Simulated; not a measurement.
## InSb: one atom moved over a plane

Computed with an electronic-structure code, DFT PBE, scalar-relativistic, plane waves, PAW. Settings: plane waves to 420 eV, k-mesh 12×12×12 (Γ-centred), Gaussian smearing 0.15 eV. No spin polarisation. Energies are free energies at this smearing, counted from the undisturbed cell; pressure is positive in compression.

Reference structure (as given, not relaxed at this level; it stands at 3.1 GPa):

```
CELL_PARAMETERS angstrom
0.00000 3.23910 3.23910
3.23910 0.00000 3.23910
3.23910 3.23910 0.00000
ATOMIC_POSITIONS crystal
In 0.00000 0.00000 0.00000
Sb 0.75000 0.75000 0.75000
```

Atom 2 (Sb) is moved by p along (0.707, 0.707, 0.000) and q along (0.000, 0.000, 1.000) (Å), all else fixed. Points are written (p, q).

p was sampled at -0.450, -0.225, 0.000, 0.225, 0.450 and q at -0.450, -0.225, 0.000, 0.225, 0.450.

Where on the computed points is the energy highest, and how high?

At (-0.450, 0.450), (0.450, 0.450): 2.72 eV/cell.

Away from (0, 0), which computed point is lowest?

(0.000, -0.225), (0.000, 0.225): 0.18 eV/cell.

The map, in eV/cell:

```csv
p \ q,-0.450,-0.225,0.000,0.225,0.450
-0.450,0.74,0.54,0.76,1.48,2.72
-0.225,0.69,0.26,0.18,0.49,1.16
0.000,0.68,0.18,0.00,0.18,0.68
0.225,0.69,0.26,0.18,0.49,1.16
0.450,0.74,0.54,0.76,1.48,2.72
```

Timing: 13 of the runs behind this (PBE single point; inputs of 2 atoms) took 20 to 60 s of wall time each (median 45 s), on one thread of Intel Xeon at 2.5 GHz (Skylake/Cascade Lake) or Intel Xeon at 2.7 GHz. Launch command: `dft run input.yaml --threads 1 --pin off --max-ram 2560MiB --backend cpu --events-out ev --progress --plain --runs-dir out`. The hosts were shared, and the program was a development build.
